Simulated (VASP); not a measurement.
# Excitations by TDDFT: which mistake do these runs share?

Each of these inputs has the same fault, where another one for the same material works.

| Material | Functional | What happens |
|---|---|---|
| CdTe, F-43m (no. 216) | DDH | stops |
| BN, P6_3mc (no. 186) | PBE | stops |
| BAs, F-43m (no. 216) | PBE | stops |
| BaS, Fm-3m (no. 225) | DDH | stops |
| AlN, P6_3mc (no. 186) | LDA | stops |
| CaS, Fm-3m (no. 225) | LDA | stops |
| MgS, Fm-3m (no. 225) | PBE0 | stops |
| GaAs, F-43m (no. 216) | PBE | stops |

VASP's message: «The number of conduction bands in the BSE kernel exeeds NBANDS.Reduce NBANDSV or redo the preceeding steps with larger NBANDS».

## Answer

More empty bands asked for than the orbitals hold.

The input for CdTe that works:

INCAR.step1:
```
SYSTEM = CdTe
  PREC = Accurate
  ENCUT = 260
  ISMEAR = 0
  SIGMA = 0.02
  EDIFF = 1E-8
  LASPH = .TRUE.
  KPAR = 4
  LWAVE = .FALSE.
  LCHARG = .FALSE.
  LEPSILON = .TRUE.
  LRPA = .TRUE.
```

INCAR.step2:
```
SYSTEM = CdTe
  PREC = Accurate
  ENCUT = 260
  ISMEAR = 0
  SIGMA = 0.02
  EDIFF = 1E-5
  LASPH = .TRUE.
  KPAR = 4
  LWAVE = .TRUE.
  LCHARG = .FALSE.
  NBANDS = 21
```

INCAR.step3:
```
SYSTEM = CdTe
  PREC = Accurate
  ENCUT = 260
  ISMEAR = 0
  SIGMA = 0.02
  EDIFF = 1E-7
  LASPH = .TRUE.
  KPAR = 4
  LWAVE = .TRUE.
  LCHARG = .FALSE.
  LOPTICS = .TRUE.
  ALGO = Normal
  NBANDS = 21
  NEDOS = 2000
  CSHIFT = 0.1
  GGA = PE
  LHFCALC = .TRUE.
  LMODELHF = .TRUE.
  AEXX = 0.1168
  HFSCREEN = 1.07
  ISTART = 1
  PRECFOCK = Fast
```

INCAR.step4:
```
SYSTEM = CdTe
  PREC = Accurate
  ENCUT = 260
  ISMEAR = 0
  SIGMA = 0.02
  EDIFF = 1E-7
  LASPH = .TRUE.
  KPAR = 4
  LWAVE = .FALSE.
  LCHARG = .FALSE.
  ALGO = TDHF
  NBANDS = 21
  NBANDSO = 3
  NBANDSV = 4
  IBSE = 2
  NBSEEIG = 4
  LHARTREE = .TRUE.
  LADDER = .TRUE.
  LFXC = .FALSE.
  ENCUTGW = 150
  GGA = PE
  LHFCALC = .TRUE.
  LMODELHF = .TRUE.
  AEXX = 0.1168
  HFSCREEN = 1.07
  PRECFOCK = Normal
  ANTIRES = 0
  OMEGAMAX = 25
  CSHIFT = 0.15
  NOMEGA = 1000
  ISTART = 1
```

KPOINTS.step1:
```
k-points
0
Gamma
  10 10 10
```

KPOINTS.step2:
```
Automatic mesh
0
Gamma
  4 4 4
  0 0 0
```

POSCAR:
```
CdTe
1.0
    0.0000000000      3.2050000000      3.2050000000
    3.2050000000      0.0000000000      3.2050000000
    3.2050000000      3.2050000000      0.0000000000
Te Cd
1 1
Direct
    0.7500000000      0.7500000000      0.7500000000
    0.0000000000      0.0000000000      0.0000000000
```

Commands (each step's output is kept before the next begins):
```
cat potpaw_PBE.64/Te_GW/POTCAR potpaw_PBE.64/Cd_GW/POTCAR > POTCAR
cp INCAR.step1 INCAR
cp KPOINTS.step1 KPOINTS
mpirun -np 4 vasp_std > vasp.out
rm WAVECAR CHG
cp INCAR.step2 INCAR
cp KPOINTS.step2 KPOINTS
mpirun -np 4 vasp_std > vasp.out
cp INCAR.step3 INCAR
mpirun -np 4 vasp_std > vasp.out
cp INCAR.step4 INCAR
mpirun -np 4 vasp_std > vasp.out
```

Changes against the working input:
```
(step 4)
- NBANDSV = 4
+ NBANDSV = 400
```
